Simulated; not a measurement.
## PNO: ab initio molecular dynamics

Level of theory: DFT PBEsol, scalar-relativistic, plane waves, PAW. The runs took a 420 eV cutoff, a shifted (0.5, 0.5, 0.5 steps) 2×2×2 mesh and Fermi–Dirac smearing (0.13 eV). The mesh is coarse. No spin polarisation.

24 atoms, starting at 1.06 times the perfect crystal's volume (space group Cc); Langevin thermostat at 1500 K (friction 0.02 fs⁻¹), fixed cell; 300 steps of 2 fs. The run is short and not equilibrated.

First frame:

```
P N O
1.0
     6.71603    0.00000    0.01007
     0.00000   -6.72605    0.00000
    -0.52180    0.00000   -7.14693
P N O
8 8 8
Direct
  0.37848 0.86201 0.50164
  0.88522 0.34598 0.54541
  0.40456 0.34801 0.01947
  0.91552 0.84654 0.00664
  0.11970 0.15064 0.25908
  0.64887 0.63520 0.25912
  0.16601 0.61542 0.76173
  0.63155 0.11091 0.76200
  0.44192 0.74093 0.33213
  0.92867 0.20815 0.36297
  0.47453 0.16427 0.90043
  0.99726 0.66102 0.89935
  0.22207 0.33048 0.14786
  0.73907 0.80688 0.12984
  0.21222 0.78957 0.63254
  0.70099 0.31612 0.66097
  0.08190 0.95543 0.12439
  0.59499 0.44431 0.12396
  0.10095 0.40985 0.62729
  0.59776 0.94157 0.61869
  0.28858 0.05901 0.40299
  0.81054 0.56561 0.42397
  0.35546 0.53837 0.87541
  0.84162 0.05446 0.87663
```

| Property | Result |
| --- | --- |
| Mean temperature over the second half | 1308 K |
| Mean pressure over the second half (kinetic part included) | -1.6 GPa |
| Mean potential energy above the perfect crystal (relaxed, at volume ratio 1; besides heat the difference comes from the volume, 6 % larger; its own run had another smearing, without effect beside its gap) | 172 meV/atom |
| Mean-square drift of N from first to last step (mean shift of all atoms removed) | 0.16 Å² |
| Mean-square drift of O from first to last step (mean shift of all atoms removed) | 0.11 Å² |
| Mean-square drift of P from first to last step (mean shift of all atoms removed) | 0.05 Å² |

Pair distribution functions g(r), second half of the run, up to half the cell's height:

```csv
r (Å),N-N,N-O,N-P,O-O
1.35,0.0,0.0,0.0,0.0
1.45,0.0,0.0,1.8,0.0
1.55,0.0,0.0,15.8,0.0
1.65,0.0,0.0,7.7,0.0
1.75,0.0,0.0,0.5,0.0
1.85,0.0,0.0,0.0,0.0
1.95,0.0,0.0,0.0,0.0
2.05,0.0,0.0,0.0,0.0
2.15,0.0,0.0,0.0,0.1
2.25,0.0,0.1,0.0,0.6
2.35,0.0,1.0,0.0,1.7
2.45,0.6,3.0,0.0,3.8
2.55,1.1,4.7,0.0,2.4
2.65,2.6,5.6,0.0,1.4
2.75,3.2,3.1,0.0,0.3
2.85,1.1,1.1,0.0,0.0
2.95,0.4,0.2,0.0,0.0
3.05,0.3,0.1,0.0,0.1
3.15,0.5,0.3,0.1,0.1
3.25,0.6,0.6,0.2,0.1
```

Along the run (potential energy from its first value; pressure with the kinetic part):

```
t (fs) T (K)  ΔE_pot (meV/atom) P (GPa)
   0.0   1438                0.0     -4.2
  24.0   1180               40.1     -1.1
  48.0   1372               52.1     -2.3
  72.0   1295              120.7     -1.3
  96.0   1449               96.6     -3.5
 120.0   1604              103.4     -2.1
 144.0   1395               93.4      3.0
 168.0   1409               90.9     -2.6
 192.0   1234               63.5     -4.4
 216.0   1488               45.1     -0.8
 240.0   1188               72.8      1.1
 264.0   1300               59.6      3.6
 288.0   1567                2.7     -1.6
 312.0   1216               34.8     -0.4
 336.0   1257               19.0      3.0
 360.0   1068               58.5     -2.7
 384.0   1388               29.2     -5.8
 408.0    994               63.5     -4.5
 432.0   1425               50.6      2.9
 456.0   1832               25.1      2.1
 480.0   1672               43.1     -4.7
 504.0   1094              129.5     -3.6
 528.0   1413               62.7      5.2
 552.0   1514               17.5     -3.2
 576.0    973              123.9     -6.2
 600.0   1283               95.0      0.4
```

Cost: 1 run of about 69 core-minutes (earlier runs that led there not counted), on Arm Neoverse V1 (shared hosts).